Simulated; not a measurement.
YN with Be replacing Y — gradients around a point defect

Defect: Be replacing Y, cell charge -1, 54 atoms; a supercell of YN (rock salt type, Fm-3m) built from a Materials Project structure (computed, not necessarily an observed phase), with all atoms left at the host's positions.

Space group Fm-3m (No. 225); a = 14.6902 Å.

```csv
site,Wyckoff,site symmetry,x,y,z
Be,4a,m-3m,0.0000,0.0000,0.0000
Y2,48h,m.m2,0.1667,0.1667,0.0000
Y5,32f,.3m,0.3333,0.1667,0.1667
Y15,24e,4m.m,0.5000,0.5000,0.3333
N28,32f,.3m,0.1667,0.1667,0.1667
N30,24e,4m.m,0.5000,0.5000,0.1667
N32,48i,m.m2,0.5000,0.3333,0.3333
N41,4b,m-3m,0.5000,0.5000,0.5000
```

One atom of each set is listed; the run and its k-mesh use a cell of 54 atoms with edges of 10.39, 10.39, 10.39 Å.

The numbers come from a DFT calculation (PBE, plane waves and PAW, scalar-relativistic, 420 eV cutoff, Γ-centred 2×2×2 k-points, Fermi–Dirac smearing 0.01 eV, cell charge -1).

V_zz is the principal component of the electric field gradient with the largest magnitude, η = (V_xx − V_yy)/V_zz and C_Q = eQV_zz/h.

Moments used: Q(9Be) = 52.88 mb; Q(14N) = 20.44 mb. A dash for C_Q marks nuclei without such a moment.

(1) What gradients do the nuclei at and around the defect feel?

Answers

(1) The run is not spin-polarised.

```csv
site,atoms alike,distance (Å),to the next image (Å),V_zz (10²¹ V/m²),η,C_Q (MHz)
Be,1,0.00,10.39,0.00,–,0
N30,6,2.45,8.83,1.95,0.00,0.963
Y2,12,3.46,6.93,0.47,0.56,–
N28,8,4.24,7.35,-0.16,0.00,-0.079
Y15,6,4.90,7.74,0.37,0.00,–
N32,12,5.47,5.47,-0.25,0.07,-0.121
Y5,8,6.00,6.00,<0.005,–,–
N41,1,7.35,7.35,0.00,–,0
```

In the pure host every site is cubic and has no gradient, so all of these come from the defect and its images.

The impurity has 6 N at 2.45 Å.

The defect repeats with the cell of 54 atoms, so it feels its images. N32, Y5 and N41 lie about as near to a second image as to the first, so V_zz and η there (zeros too) aren't those beside a lone defect. A uniform background compensates the cell's charge. Without spin–orbit coupling (the program notes it for Y) the gradients can shift by some per cent, and by up to a factor of two as the program warns. With a gap of 0.3 eV on this mesh, small gradients can still move by 0.1 × 10²¹ V/m² or more as the k-mesh gets denser. The neighbours have not yet relaxed around the defect (largest force 0.97 eV/Å), and relaxing can change the values around it severalfold.

Run time: the run behind this (54 atoms in its input) needed 77 s on one thread of Arm Neoverse V2. Command: `dft run input.yaml --threads 1 --pin off --max-ram 3072MiB --backend cpu --events-out ev --progress --plain --runs-dir out`. The machine was shared with other jobs. The program was a development build.
